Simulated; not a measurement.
## How BPd₂ stores the work of compression

The calculation used DFT PBEsol, scalar-relativistic, plane waves, PAW. (420 eV cutoff, 8×8×12 k-mesh, Gaussian smearing of 0.10 eV, no spin polarisation)

Reference structure (relaxed):

```xyz
6
Lattice="4.7010 0.0000 0.0000 0.0000 5.0815 0.0000 0.0000 0.0000 3.1168" Properties=species:S:1:pos:R:3 pbc="T T T"
B     0.0000    0.0000    0.0000
B     2.3505    2.5407    1.5584
Pd    1.1880    1.7510    0.0000
Pd    3.5129    3.3304    0.0000
Pd    3.5385    0.7897    1.5584
Pd    1.1624    4.2918    1.5584
```

Cell and atoms were relaxed at each target pressure within the start's symmetry (Pnnm), at zero temperature; other phases can be more stable under pressure. H = E + PV with P the target; E is the free energy at the smearing used, whose derivative the pressure is, per atom and counted from zero pressure.

```tsv
P (GPa)	V (Å³/atom)	E − E0 (meV)	H − H0 (meV)
0	12.409	0.0	0.0
3	12.229	1.7	230.6
8	11.965	10.6	608.1
15	11.642	33.5	1123.5
30	11.080	111.1	2185.8
60	10.267	334.8	4179.5
```

Problem. Thermodynamics gives dH/dP = V along a relaxed path. Integrate V over P by the trapezoid rule and compare with the computed enthalpies.

Solution. With 1 eV/Å³ = 160.22 GPa, each step adds the mean volume times ΔP / 160.22:
```
P (GPa)  ∫V dP (meV) H − H0 (meV) difference (meV)
      3        230.7         230.6               0.0
      8        608.2         608.1               0.1
     15       1123.9        1123.5               0.4
     30       2187.5        2185.8               1.7
     60       4186.1        4179.5               6.6
```

V(P) curves upward, so the trapezoid rule runs high; integrating a smooth curve through the same points (P as a polynomial of degree 4 in ln V) puts that excess at about 6.3 meV at 60 GPa, against the 6.6 meV found.

Problem. At 60 GPa, how much of the enthalpy change is stored energy and how much is the PV term?

Solution. E rises by 335 meV/atom and PV is 60 × 10.267 / 160.22 = 3845 meV/atom, so PV makes 92 % of ΔH. So between rival structures at high pressure a small difference in volume can outweigh the difference in energy: 1 % of this volume is worth 38.4 meV/atom at this pressure.

Problem. What bulk modulus do the lowest pressures give, and how is the compression shared among the axes?

Solution. From the pressures that the runs reached, -3.00 GPa (12.606 Å³) and 3.00 GPa (12.229 Å³), B = −ΔP/Δln V = 6.00 / 0.0303 = 198 GPa, a mean over that range. The linear compressibilities −Δln(length)/ΔP are 1.87 along a, 1.18 along b, 2.00 along c (in TPa⁻¹). With fixed angles they add up to 1/B: 5.05 against 5.05. Softest: c, at 40 % of the volume change per axis.

Time and hardware: 7 of the runs behind this (inputs of 6 atoms) took 2 to 2.8 min of wall time each (median 2.1 min), on one thread of Arm Neoverse V2. Among them: PBEsol cell relaxation, 2.8 min. Launch command: `dft run input.yaml --threads 1 --pin off --max-ram 2560MiB --backend cpu --events-out ev --progress --plain --runs-dir out`. The hosts were shared, so the times are rough. The program was a development build.
